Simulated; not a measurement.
## YMg: how the free axis answers a strain

YMg, Pm-3m, a = 3.803 Å. The structure is a COD entry; whether it is the stable form wasn't checked. The program: PBE, PAW, 420 eV, Γ-centred 12×12×12 mesh on 2 atoms, Gaussian smearing 0.10 eV; no spin polarisation. Series: biaxial strain in the a-b plane, c and atoms relaxed; x is the strain in per cent. y is the change of c in per cent of 3.803 Å.

```
x (%) y (%)
 -6.0   9.90
 -4.0      ?
 -2.0   2.89
  0.0   0.00
  2.0  -2.48
  4.0  -4.68
  6.0  -6.62
```

**Question.** Fit y = c1 x + c2 x² to the other rows, say what c1 measures, and predict the missing y.

**Answer.** Least squares on the rows shown. y = −1.370 x + 0.04602 x². With no stress along c, c1 = −2C12/C11 = -1.370. At x = -4.0 the fit asked for gives 6.22 %. The run gave 6.06 %, so the fit is 0.16 % too high, 0.97 % of the span of the series, against an rms of 0.05 % on the fitted rows. With a term in x³ added, a fit to the same known rows predicts 6.15 %, which recovers part of the miss; the known rows don't hold the rest.

Wall times with 2 atoms in the input, where recorded: PBE single point, 4.3 s; PBE cell relaxation (6 runs), 17 to 22 s each. They ran on one thread (processor not recorded). Each time covers all that its run computed. The program was a development build.
